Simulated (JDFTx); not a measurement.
## InP: equation of state with PBE

InP:

```
In P
1.0
     4.16811    0.00000    0.00000
    -2.08406    3.60969    0.00000
     0.00000    0.00000    6.83999
In P
2 2
Direct
  0.33333 0.66667 0.00020
  0.66667 0.33333 0.50020
  0.33333 0.66667 0.37480
  0.66667 0.33333 0.87480
```

Measurements of this composition are mostly on another form, of space group No. 216.

```
Program             : JDFTx 1.7.0 (patched build)
Task                : equation of state
Functional          : PBE
Potentials or basis : PseudoDojo-SR-PBE-0.5-standard
Cutoff              : 952 eV
Density cutoff      : 7619 eV
k mesh              : 7 × 7 × 4
Occupations         : fermi-dirac, width 0.05 eV
Spin                : no spin polarisation
```

```json
{"Equilibrium volume": "26.47 Å³/atom", "Bulk modulus at fixed shape and positions": "59 GPa", "Pressure derivative of the bulk modulus": "4.7"}
```

Energy against volume, from the lowest point:
| volume (Å³/atom) | energy (meV/atom) |
| --- | --- |
| 24.184 | 43.09 |
| 24.699 | 24.73 |
| 25.213 | 11.80 |
| 25.728 | 3.73 |
| 26.242 | 0.00 |
| 26.757 | 0.17 |
| 27.272 | 3.82 |

Caveat: the cell was scaled at fixed shape and fractional positions, which overstates the stiffness of a crystal with free parameters, most of all of layers and chains.
